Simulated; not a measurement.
Crystal: NaCl.

```
Cl Na
1.0
     0.00000    2.79406    2.79406
     2.79406    0.00000    2.79406
     2.79406    2.79406    0.00000
Cl Na
1 1
Direct
  0.50000 0.50000 0.50000
  0.00000 0.00000 0.00000
```

The cell is a database's computed one.

Program: an electronic-structure code. Alike in all runs: potentials or basis all-electron LAPW, scalar-relativistic; no spin polarisation; cell as given; k mesh 8 × 8 × 8; cutoff (eV) 169; basis error allowed 0.001 eV/atom.

Order these runs on this cell by their band gap on the k mesh, lowest first.
A. level PBE; smearing gaussian 0.026 eV
B. level RPBE; smearing fermi-dirac 0.05 eV
C. level LDA; smearing fermi-dirac 0.05 eV
D. level r2SCAN; smearing fermi-dirac 0.05 eV

C (4.80 eV), A (5.22 eV), B (5.54 eV), D (6.01 eV).

Timing: 4 timed runs behind this (inputs of 2 atoms) took 3.6 to 6.8 s of wall time each, on one thread of Arm Neoverse V1. The hosts were shared with other jobs. The program was a development build.
